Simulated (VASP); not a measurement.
# VH2 under changes of volume

One of the cells (6.622 Å³/atom); the others are scaled copies at fixed shape and fractional positions:

```xyz
3
Lattice="0.0000 2.1496 2.1496 2.1496 0.0000 2.1496 2.1496 2.1496 0.0000" Properties=species:S:1:pos:R:3 pbc="T T T"
V     0.0000    0.0000    0.0000
H     3.2245    3.2245    3.2245
H     1.0748    1.0748    1.0748
```

- Program: VASP 6.6.1
- Functional: PBE
- Potentials or basis: VASP PAW PBE potentials, release 64 (V_sv, H)
- Cutoff: 520 eV
- k mesh: 11 × 11 × 11
- Occupations: fermi-dirac, width 0.05 eV
- Spin: collinear spin, ferromagnetic start
- Starting moments: [2.0, 0.0, 0.0] μB

| volume (Å³/atom) | energy over the lowest point (meV/atom) | pressure (GPa) |
| --- | --- | --- |
| 6.103 | ? | ? |
| 6.233 | 0.00 | -0.3 |
| 6.363 | 1.49 | -3.7 |
| 6.622 | 12.20 | -9.6 |
| 6.752 | 20.91 | -12.2 |
| 6.882 | 31.57 | -14.4 |

What does the run at 6.103 Å³/atom give?

Energy over the lowest point 1.45 meV/atom; pressure 3.5 GPa.

Worked out: A Birch-Murnaghan fit of order 3 (a polynomial in V^(-2/3)) to the other rows has its minimum at 6.23 Å³/atom, just outside them, with B0 = V·E''(V) = 177 GPa and B' = 4.3. It gives 1.50 meV/atom at 6.103 Å³/atom, against the run's 1.45, and -dE/dV = 3.8 GPa, against 3.5.

Energies are extrapolated to zero smearing.

Timing: 6 timed runs behind this (PBE equation of state; inputs of 3 atoms) took 26 to 37 s of wall time each (median 31 s), on one MPI rank of Intel Xeon Platinum 8559C (Emerald Rapids). Launch command: `mpirun -np 1 vasp_std > vasp.out`. The hosts were shared with other jobs, which can slow a run.
